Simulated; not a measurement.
The cell is a 12-atom cell of BiSI (Pnma) from a materials database; cell and atoms were relaxed with r2SCAN+rVV10. It is orthorhombic, Pnma (No. 62); conventional cell a = 8.572 Å, b = 4.174 Å, c = 10.359 Å, 30.89 Å³ an atom. Bi is surrounded by 3 S at 2.60–2.75 Å and 2 I at 3.21 Å; S is surrounded by 3 Bi at 2.60–2.75 Å; I is surrounded by 2 Bi at 3.21 Å.

```cif
data_structure
_symmetry_space_group_name_H-M 'Pnma'
_symmetry_Int_Tables_number 62
_cell_length_a 8.5725
_cell_length_b 4.1744
_cell_length_c 10.3589
_cell_angle_alpha 90.000
_cell_angle_beta 90.000
_cell_angle_gamma 90.000
_cell_volume 370.69
loop_
_atom_site_label
_atom_site_type_symbol
_atom_site_symmetry_multiplicity
_atom_site_Wyckoff_symbol
_atom_site_fract_x
_atom_site_fract_y
_atom_site_fract_z
_atom_site_occupancy
Bi1 Bi 4 c 0.86980 0.25000 0.87695 1
S1 S 4 c 0.84096 0.75000 0.04808 1
I1 I 4 c 0.99081 0.25000 0.32850 1
```

3 runs of a PAW code on this cell differ in the functional (and in the settings that go with it). Levels are in eV from each run's valence top; v1 is the last filled band, c1 the first empty one.

Run A, mean stress +0.1 GPa (compression positive):
```tsv
point	v4	v3	v2	v1	c1	c2
Γ	-0.59	-0.53	-0.46	-0.30	3.38	3.53
X	-0.35	-0.35	-0.12	-0.12	3.68	3.68
S	-0.67	-0.67	-0.67	-0.67	4.50	4.50
```

Run B, mean stress +0.9 GPa (compression positive):
```tsv
point	v4	v3	v2	v1	c1	c2
Γ	-0.58	-0.52	-0.40	-0.24	2.33	2.44
X	-0.31	-0.31	-0.08	-0.08	2.61	2.61
S	-0.62	-0.62	-0.62	-0.62	3.37	3.37
```

Run C, mean stress +0.2 GPa (compression positive):
```tsv
point	v4	v3	v2	v1	c1	c2
Γ	-0.58	-0.52	-0.43	-0.28	2.73	2.87
X	-0.33	-0.33	-0.10	-0.10	3.03	3.03
S	-0.65	-0.65	-0.65	-0.65	3.83	3.83
```

Q: Match the runs to r2SCAN, HSE06, PBE0.

A: A is PBE0, B is r2SCAN, C is HSE06. In order of the gap: r2SCAN 2.10, HSE06 2.48, PBE0 3.11 eV.

(Simulation; spin polarisation is off.)

Spin-orbit coupling is left out; in compounds of Pb, Bi, Tl or Hg it can lower a gap by up to about 1 eV, split its edges or invert the bands.

The program warns that its thresholds are loose for a hybrid's stress.

The meshes of the hybrids are coarse, so their gaps aren't converged to the digits shown.

Run times: 6 timed runs behind this (inputs of 12 atoms) took 7.1 s to 2.2 min of wall time each (median 22 s), on one NVIDIA H100 GPU, with 2 threads of AMD EPYC 7R13 (Zen 3). Of these: r2SCAN single point, 7.1 s; PBE band structure, 11 s; r2SCAN+rVV10 relaxation, 23 s; HSE06 single point, 83 s; PBE0 single point, 2.2 min. This isn't a like-for-like benchmark. The hosts were shared, so the times are rough. The program was a development build.
